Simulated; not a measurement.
An input for a plane-wave PAW code:

```yaml
crystal:
  lattice:
    - [0.0, 3.6692042092, 3.6692042092]
    - [3.6692042092, 0.0, 3.6692042092]
    - [3.6692042092, 3.6692042092, 0.0]
  atoms:
    - { symbol: Hf, position: [0.5, 0.5, 0.5] }
    - { symbol: Hf, position: [0.75, 0.75, 0.75] }
    - { symbol: V, position: [0.125, 0.125, 0.125], spin: 0.41 }
    - { symbol: V, position: [0.625, 0.125, 0.125], spin: 0.41 }
    - { symbol: V, position: [0.125, 0.125, 0.625], spin: 0.41 }
    - { symbol: V, position: [0.125, 0.625, 0.125], spin: 0.41 }
basis:
  ecutwfc: 420
  ecutrho_ratio: 4
kpoints:
  mp_grid: { grid: [6, 6, 6] }
hamiltonian:
  xc: pbe
scf:
  occupations: { method: gaussian, width: 0.05 }
output:
  forces: true
  stress: true
  eigenvalues: true
  populations: true
magnetization:
  spin_polarized: true
```

Launched as:
```sh
dft run input.yaml --threads 4 --pin off --max-ram 7168MiB --backend cpu --events-out ev --progress --plain --runs-dir out
```

The chain of runs began from a cell as deposited in COD, expanded in volume.

Question: Predict the main results.

Answer: Pressure -1.0 GPa, gap on the mesh zero (metallic), site spin moments V 0.17 μB (PBE, scalar-relativistic).

What the program printed, in part:

```
Pseudopotentials: kind: paw
Pseudopotential: Hf, paw, valence charge 26, recommended cutoff 420 eV (normal), Hf.paw
Pseudopotential: V, paw, valence charge 13, recommended cutoff 420 eV (normal), V.paw
Crystal: 6 atoms, lattice volume = 98.797 Å³
Basis set: ecut = 420 eV, 1917 PW (Γ), exchange–correlation on 72×72×72 points (8 copies of the dense FFT grid, shifted against one another)
Bands: 64, of which v1, the nominal top of the filled ones, is band 52 counted from 1 (51 counted from 0)
Symmetry: 48 space group operations
Space group: Fd-3m (ITA 227), of the structure as read, at distance tolerance 4.6e-5 Å
Magnetic group: BNS 227.128 (UNI 1630), of the structure as read, at distance tolerance 4.6e-5 Å
k-points: 16 of 216
Initial density: superposition of atomic densities (chi_scale 0.1, normalization cell)
Starting moments: Σ|m| = 1.64 μB on 4 of 6 sites
Initial wavefunctions: pseudopotential atomic-orbital guess
Functional: x = pbe(κ = 0.804, μ = 0.21951), c = pbe(β = 0.06672)
```

SCF trace (energy estimate counted from the last row):
```
iteration  ΔE (eV)  density residual (eV)  M (μB)
        1   -0.934                 4.66e0   2.267
        2    0.603                 3.04e0   2.335
        3    0.227                 1.95e0   2.013
        4   -0.184                2.60e-1   1.409
        5    0.039                5.06e-2   1.441
        6  2.0e-03                5.41e-3   1.499
        7  6.9e-04                1.40e-3   1.486
        8  3.4e-04                9.52e-5   1.445
        9  2.7e-04                5.45e-6   1.391
       10  1.6e-04                2.50e-4   1.290
       11  3.5e-05                2.38e-5   1.179
       12  1.5e-05                2.11e-6   1.152
       13  6.0e-06                1.45e-6   1.139
       14    0.000                8.82e-8   1.115
       15    0.000                6.53e-8   1.113
       16    0.000                2.19e-9   1.111
       17    0.000                1.01e-9   1.110
```

```
SCF 1 converged in 17 iterations: F = -43092.149173 eV  dr2 = 1.01e-9
SCF converged after 17 iterations
Magnetization: 1.1104 μB (52.5552 up, 51.4448 down)
Absolute magnetization: 1.1105 μB (∫|ρ↑−ρ↓|, with the PAW one-centre terms)
Per-site moments (μB) at R_I (Å): [(0.03375, 1.25497), (0.03375, 1.25497), (0.17323, 1.07024), (0.17323, 1.07024), (0.17323, 1.07024), (0.17323, 1.07024)]
Free energy (F): -43092.149173 eV
E sigma→0 (E₀):  -43092.138800 eV
Entropy (-TS):   -0.020746 eV (-3.458 meV/atom)
Fermi energy:    17.640577 eV
--- Forces (eV/Å), atoms counted from 1 ---
  atom   1  Hf     0.00000000     0.00000000     0.00000000
  atom   2  Hf     0.00000000     0.00000000     0.00000000
  atom   3  V      0.00000000     0.00000000     0.00000000
  atom   4  V      0.00000000     0.00000000     0.00000000
  atom   5  V      0.00000000     0.00000000     0.00000000
  atom   6  V      0.00000000     0.00000000     0.00000000
--- Stress (GPa, compression-positive) ---
       -1.013403       0.000000       0.000000
        0.000000      -1.013403       0.000000
        0.000000       0.000000      -1.013403
  P = ⅓ Tr σ = -1.0134 GPa (-10.134 kbar)
--- Löwdin populations: 6 sites ---
  site symbol       q [e]    m [muB]
     0     Hf     26.0689     0.0531
     1     Hf     26.0689     0.0531
     2      V     12.8095     0.2303
     3      V     12.8095     0.2303
     4      V     12.8095     0.2303
     5      V     12.8095     0.2303
```

It ran for 9.5 s on 4 threads of Arm Neoverse V2 (shared host), peak memory 0.58 GiB.

Spin–orbit coupling, which matters for such heavy elements, is left out. So small a moment in a metal hangs on mesh and smearing, and semilocal functionals can overstate it, so the real crystal may have none. Site moments are of spin, integrated over atomic spheres. The k-mesh is coarse, so small energy differences aren't converged.
